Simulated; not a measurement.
A crystal relaxed with r2SCAN in a PAW code has space group I4/mmm (No. 139) and a = 5.021 Å, c = 35.761 Å.

```tsv
atom	site	x	y	z
Ba	4e	0.0000	0.0000	0.4323
Ba	4e	0.0000	0.0000	0.3000
Xx	2a	0.0000	0.0000	0.0000
Xx	4e	0.5000	0.5000	0.3571
S	8g	0.5000	0.0000	0.3607
S	4c	0.0000	0.5000	0.0000
S	4e	0.0000	0.0000	0.2130
S	4e	0.5000	0.5000	0.4296
```

r2SCAN gives an indirect gap of 0.77 eV, from X to Γ; the least direct gap is 1.14 eV at Γ. With HSE06 the valence top lies at X and the conduction bottom at Γ, 1.21 eV higher; the smallest vertical gap, at Γ, is 1.59 eV. Meshes: r2SCAN 8×8×8, HSE06 4×4×4.

Q: Which element is Xx?
A. Ti
B. Sn
C. Hf
D. Zr

A: D. Xx is Zr: a 17-atom cell of Ba4Zr3S10 (I4/mmm) from a materials database. Ba is surrounded by 12 S at 3.49–3.59 Å; Ba is surrounded by 9 S at 3.11–3.58 Å; Zr is surrounded by 6 S at 2.51–2.52 Å; Zr is surrounded by 6 S at 2.50–2.59 Å; S is surrounded by 2 Zr at 2.51 Å and 4 Ba at 3.32–3.59 Å; S is surrounded by 2 Zr at 2.51 Å and 4 Ba at 3.49 Å; S is surrounded by 1 Zr at 2.50 Å and 5 Ba at 3.11–3.58 Å; S is surrounded by 2 Zr at 2.52–2.59 Å and 4 Ba at 3.55 Å.

No spin polarisation and no zero-point or thermal motion.

The runs are scalar-relativistic, without spin-orbit coupling.

Cost: 5 timed runs behind this (inputs of 17 atoms) needed 33 s to 8.7 min of wall time each (median 41 s), on one NVIDIA H100 GPU, with 2 threads of AMD EPYC 7R13 (Zen 3). For example: r2SCAN single point, 38 s; r2SCAN relaxation, 41 s; HSE06 single point, 8.7 min. Each time covers all that its run computed. The hosts were shared, and the program was a development build.
